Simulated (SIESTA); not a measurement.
The system is SrC2.

```
CELL_PARAMETERS angstrom
-2.05715 2.05715 3.38300
2.05715 -2.05715 3.38300
2.05715 2.05715 -3.38300
ATOMIC_POSITIONS crystal
Sr 0.00000 0.00000 0.00000
C 0.58800 0.58800 0.00000
C 0.41200 0.41200 0.00000
```

| Property | Result |
| --- | --- |
| Program | SIESTA 5.4.2 |
| Task | single point |
| Functional | PBEsol |
| Potentials or basis | PseudoDojo 0.4 standard (PBEsol files) |
| Basis | DZP (energy shift 0.003 Ry; two zetas on semicore shells; d shell added on Sr) |
| Grid cutoff | 500 Ry |
| Energy shift | 0.003 Ry |
| k mesh | 9 × 9 × 9 |
| Occupations | fermi-dirac, width 0.05 eV |
| Spin | no spin polarisation |

On this cell: pressure 9.5 GPa; largest force 10.784 eV/Å; band gap on the k mesh 1.87 eV, indirect (least direct gap 2.63 eV).

The same run follows on a disturbed copy (atoms moved at random, drawn with an rms of 0.05 Å):

```xyz
3
Lattice="-2.0572 2.0572 3.3830 2.0572 -2.0572 3.3830 2.0572 2.0572 -3.3830" Properties=species:S:1:pos:R:3 pbc="T T T"
Sr   -0.0215    0.0150   -0.0216
C     0.0226    0.0450    3.9860
C     0.0310    0.0454    2.8114
```

Q: What changes?

A: The energy moves by +66.0 meV/atom; pressure 11.7 GPa; largest force 13.129 eV/Å; band gap on the k mesh 1.93 eV, indirect (least direct gap 2.68 eV).

Forces on the atoms (eV/Å):
```
Sr    0.107   0.068   0.128
C    -0.135  -0.037  13.002
C     0.027  -0.030 -13.129
```

Stress tensor (GPa, compression positive):
```
-2.58  0.07 -0.39
 0.07 -2.57 -0.03
-0.39 -0.03 40.26
```

Caveats: an odd mesh through Γ misses points on the zone boundary, where band edges often lie; the basis of atomic orbitals isn't converged, which shifts pressures, moduli and gaps; forces of over 1 eV/Å show positions far from the minimum, so gaps and moduli don't describe the material at rest (some runs).

Of two timed runs behind this (PBEsol single point; inputs of 3 atoms), the shorter took 32 s of wall time and the longer 33 s, on one thread of Arm Neoverse V2. Launch command of the longer: `siesta SrC2.fdf > SrC2.out 2>&1`. The hosts were shared, so the times are rough.
